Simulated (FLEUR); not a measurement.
Crystal: MnAu.

```
CELL_PARAMETERS angstrom
3.18872 0.00000 0.00000
0.00000 3.18872 0.00000
0.00000 0.00000 3.30986
ATOMIC_POSITIONS crystal
Au 0.00000 0.00000 0.00000
Mn 0.50000 0.50000 0.50000
```

The cell comes from a database or a generator and needn't be the stable form of this composition.

Program: FLEUR MaX-R8.1 (later development tree). Alike in all runs: task single point; level PBE; potentials or basis all-electron, FLAPW; spin collinear, ferromagnetic start; cell as given; k mesh 8 × 8 × 8; smearing fermi-dirac 0.05 eV. Hardware: 1 thread of Arm Neoverse V2 (shared host).

Question: Order these runs on this cell by their wall time, lowest first.
A. inpgen profile moderate; gmax 22.5 1/bohr; lmax Au 9, Mn 9; lnonsphr Au 7, Mn 7; kmax 4.5 1/bohr
B. inpgen profile veryFastHighL; gmax 17.5 1/bohr; lmax Au 9, Mn 9; lnonsphr Au 7, Mn 7; kmax 3.5 1/bohr
C. inpgen profile precise; gmax 25 1/bohr; lmax Au 12, Mn 12; lnonsphr Au 8, Mn 8; kmax 5 1/bohr

Answer: B (69 s), A (170 s), C (350 s).
